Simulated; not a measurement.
## WO2 under changes of volume

One of the cells (10.904 Å³/atom); the others are scaled copies at fixed shape and fractional positions:

```
W O
1.0
     4.86000    0.00000    0.00000
     0.00000    4.86000    0.00000
     0.00000    0.00000    2.77000
W O
2 4
Direct
  0.50000 0.50000 0.50000
  0.00000 0.00000 0.00000
  0.80000 0.20000 0.50000
  0.70000 0.70000 0.00000
  0.20000 0.80000 0.50000
  0.30000 0.30000 0.00000
```

```yaml
Program: an electronic-structure code
Functional: PBE
Potentials_or_basis: built-in PAW
Cutoff: "420 eV (not typed: the program's choice for these potentials)"
k_mesh: 6 × 6 × 10
Occupations: fermi-dirac, width 0.05 eV
Spin: no spin polarisation
```

```csv
volume (Å³/atom),energy over the lowest point (meV/atom),pressure (GPa),largest force (eV/Å)
10.250,177.09,46.1,4.783
10.468,120.92,36.7,4.398
10.686,76.86,28.2,4.036
10.904,?,?,?
11.122,20.60,13.7,3.377
11.341,6.31,7.5,3.077
11.559,0.00,1.9,2.795
```

Question: What does the run at 10.904 Å³/atom give?

Answer: Energy over the lowest point 43.80 meV/atom; pressure 20.6 GPa; largest force 3.696 eV/Å.

Worked out: A Birch-Murnaghan fit of order 3 (a polynomial in V^(-2/3)) to the other rows has its minimum at 11.64 Å³/atom, just outside them, with B0 = V·E''(V) = 273 GPa and B' = 4.5 at fixed shape and positions, which overstates the stiffness. It gives 43.82 meV/atom at 10.904 Å³/atom, against the run's 43.80, and -dE/dV = 20.5 GPa, against 20.6.

Energies are extrapolated to zero smearing.

Caveats: forces of over 1 eV/Å show positions far from the minimum, so gaps and moduli don't describe the material at rest.

Cost: 7 timed runs behind this (PBE single point; inputs of 6 atoms) took 3.6 to 4.4 s of wall time each (median 3.7 s), on 2 threads of Arm Neoverse V1. Launch command: `dft run input.yaml --threads 2 --pin off --max-ram 5120MiB --backend cpu --events-out ev --progress --plain --runs-dir out`. The hosts were shared, so the times are rough. The program was a development build.
